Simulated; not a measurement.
A run of the program:

input.yaml

```yaml
crystal:
  lattice:
    - [3.9, 0.0, 0.0]
    - [0.0, 3.9, 0.0]
    - [0.0, 0.0, 3.9]
  atoms:
    - { symbol: Pt, position: [0.5, 0.5, 0.0] }
    - { symbol: Pt, position: [0.5, 0.0, 0.5] }
    - { symbol: Pt, position: [0.0, 0.5, 0.5] }
    - { symbol: Mn, position: [0.0, 0.0, 0.0], spin: 4.0 }
hamiltonian:
  xc: pbe0
  pseudopotentials: { kind: paw }
magnetization:
  spin_polarized: true
kpoints:
  mp_grid: { grid: [4, 4, 4] }
scf:
  occupations: { method: fermi_dirac, width: 0.05 }
  n_extra_bands: 10
output:
  forces: true
  stress: true
  eigenvalues: true
  dos: { projected: true, de: 0.05 }
```

Potentials or basis: built-in PAW.

Command:

```bash
$ dft run input.yaml --threads 2 --pin off --max-ram 5632MiB --backend cpu --events-out ev --progress --plain --runs-dir out
```

Hardware: 2 threads of Intel(R) Xeon(R) Processor @ 2.50GHz (Skylake/Cascade Lake), with other jobs on the host.

How long does it take, and how much memory?

Wall time 2 min on 2 threads of Intel(R) Xeon(R) Processor @ 2.50GHz (Skylake/Cascade Lake) (shared host), peak memory 1 GiB. Counts: scf iterations 52, plane waves 1189, k points 10, bands 45.
